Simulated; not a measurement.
Write the native input for the program that does the following.

```
Task                : relaxation of cell and atoms
Functional          : BLYP
Dispersion          : D4
Potentials or basis : built-in PAW
Cutoff              : 420 eV (not typed: the program's choice for these potentials)
k mesh              : 9 × 9 × 4
Occupations         : fermi-dirac, width 0.05 eV
Spin                : no spin polarisation
```

Crystal: TaSe2.

```xyz
3
Lattice="3.5098 0.0000 0.0000 -1.7549 3.0396 0.0000 0.0000 0.0000 6.5996" Properties=species:S:1:pos:R:3 pbc="T T T"
Ta    0.0000    0.0000    0.0000
Se    0.0000    2.0264    1.6275
Se    1.7549    1.0132    4.9721
```

The cell is a database's computed one.

One way to write it, as run:

input.yaml

```yaml
crystal:
  lattice:
    - [3.5098476785, 0.0, 0.0]
    - [-1.7549238393, 3.039617253, 0.0]
    - [0.0, 0.0, 6.59959885]
  atoms:
    - { symbol: Ta, position: [0.0, 0.0, 0.0] }
    - { symbol: Se, position: [0.3333333333, 0.6666666667, 0.24660727] }
    - { symbol: Se, position: [0.6666666667, 0.3333333333, 0.75339273] }
hamiltonian:
  xc: blyp
  pseudopotentials: { kind: paw }
  dispersion: d4
kpoints:
  mp_grid: { grid: [9, 9, 4] }
scf:
  occupations: { method: fermi_dirac, width: 0.05 }
output:
  forces: true
  stress: true
relax:
  f_tol: 0.01
  max_steps: 40
  cell: { stress_tol: 0.05 }
```

Potentials or basis: built-in PAW.

Run with:

```console
$ dft run input.yaml --threads 2 --pin off --max-ram 5632MiB --backend cpu --events-out ev --progress --plain --runs-dir out
```

It gave:

- Relaxed volume: 22.17 Å³/atom
- Relaxed cell: a = 3.521 Å, b = 3.521 Å, c = 6.197 Å, α = 90.00°, β = 90.00°, γ = 120.00°
- Space group after relaxing (to 0.05 Å): P-3m1 (No. 164)
- Energy gained by relaxing: 21.6 meV/atom
- Ionic steps: 6
- Pressure after relaxing: 0.0 GPa

Caveat: the plane-wave basis is chosen anew once the cell has moved, so the energies of steps on either side of that aren't comparable; the PAW data sets come from PBE, with cores solved anew for the run's functional, which leaves a small shift of forces and pressure.

It took 3.6 s on 2 threads of AMD EPYC 9R45 96-Core Processor (Zen 5) (shared host), peak memory 0.45 GiB.
